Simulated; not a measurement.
MgNi₃C: pressure against volume

MgNi₃C, Pm-3m, a = 3.819 Å. The structure is a COD entry; whether it is the stable form wasn't checked. The program: PBE, PAW, 420 eV, Γ-centred 10×10×10 mesh on 5 atoms, Gaussian smearing 0.10 eV; no spin polarisation. Symmetry fixes shape and atoms, so the cell is only scaled; pressure is positive in compression.

| V (Å³/atom) | P (GPa) |
| --- | --- |
| 9.800 | ? |
| 10.134 | 20.27 |
| 10.468 | 12.38 |
| 10.803 | 5.69 |
| 11.137 | 0.01 |
| 11.471 | -4.81 |
| 11.805 | -8.90 |
| 12.250 | -13.41 |

Task: Take V0 = 11.137 Å³/atom, count pressures from its P0 = 0.01 GPa, fit the third-order Birch–Murnaghan form to the other rows, and predict the missing pressure.

Result: With the Eulerian strain f = ½[(V0/V)^(2/3) − 1] and y = (P − P0)/[3f(1 + 2f)^(5/2)], the form is the line y = B0 + 1.5 B0 (B0′ − 4) f. Rows (f, y): 0.03247, 177.7; 0.02108, 176.4; 0.01025, 175.6; -0.00975, 173.1; -0.01904, 171.9; -0.03076, 170.4. Means f = 0.0007083, y = 174.18; Σ(Δf)² = 0.003004, ΣΔfΔy = 0.3458; the slope is their ratio. y = 174.1 + 115.1 f GPa, so B0 = 174.1 GPa and B0′ = 4 + 2 × (115.1)/(3 × 174.1) = 4.44. At V = 9.800, f = 0.04450, y = 179.22 and P = 29.62 GPa. The run gave 29.58 GPa, so the fit is 0.04 GPa too high, a small miss on the scale of the series.

Spin polarisation was left out, and a magnetic state may lie lower.

Wall times with 5 atoms in the input, where recorded: PBE single point (7 runs), 6.1 to 9.1 s each; PBE cell relaxation, 32 s. They ran on one thread of Arm Neoverse V1. Launch command: `dft run input.yaml --threads 1 --pin off --max-ram 2560MiB --backend cpu --events-out ev --progress --plain --runs-dir out`. This isn't a like-for-like benchmark. The hosts were shared with other jobs. The program was a development build.
